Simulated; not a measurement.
**Structures of HBr: which is lowest?**

Plane-wave DFT with scalar-relativistic PAW potentials, cutoff 420 eV, Γ-centred meshes chosen by cell and gap, Gaussian smearing with energies taken to zero width. Every cell was relaxed (cell and atoms) in a run of its own, within the symmetry of its start. Functional: LDA.

Relaxed structures (starts from databases or built by putting these elements on another compound's sites):
A. I4/mmm, 2 atoms in the computed cell, a = 4.888 Å, c = 3.332 Å; sites (symmetry × multiplicity) H 4/mmm × 2, Br 4/mmm × 2; start: database
B. Cmc2_1, 4 atoms in the computed cell, a = 5.967 Å, b = 4.984 Å, c = 5.036 Å; sites (symmetry × multiplicity) H m.. × 4, Br m.. × 4; start: database

Rank them by energy. Could pressure change the order?

| structure | group | E − E(lowest) (meV/atom) | V (Å³/atom) | gap on mesh (eV) |
| --- | --- | --- | --- | --- |
| B | Cmc2_1 | 0.0 | 18.72 | 4.32 |
| A | I4/mmm | 287 | 19.90 | 0.90 |

B is lowest, 287 meV/atom under A. The lowest is also the densest of these, so pressure wouldn't bring one of the others in at first order. Other structures may lie lower than all of these, and vibrations aren't counted.

Each cell of HBr holds chains, and where no dispersion correction was added their binding is poorly described.

Of two timed runs behind this (LDA cell relaxation; inputs of 2 to 4 atoms), the shorter took 15 s of wall time and the longer 16 s, on 1 to 4 threads of Arm Neoverse N1 or Arm Neoverse V2. Launch command of the longer: `dft run input.yaml --threads 4 --pin off --max-ram 5120MiB --backend cpu --events-out ev --progress --plain --runs-dir out`. The hosts were shared with other jobs. The program was a development build.
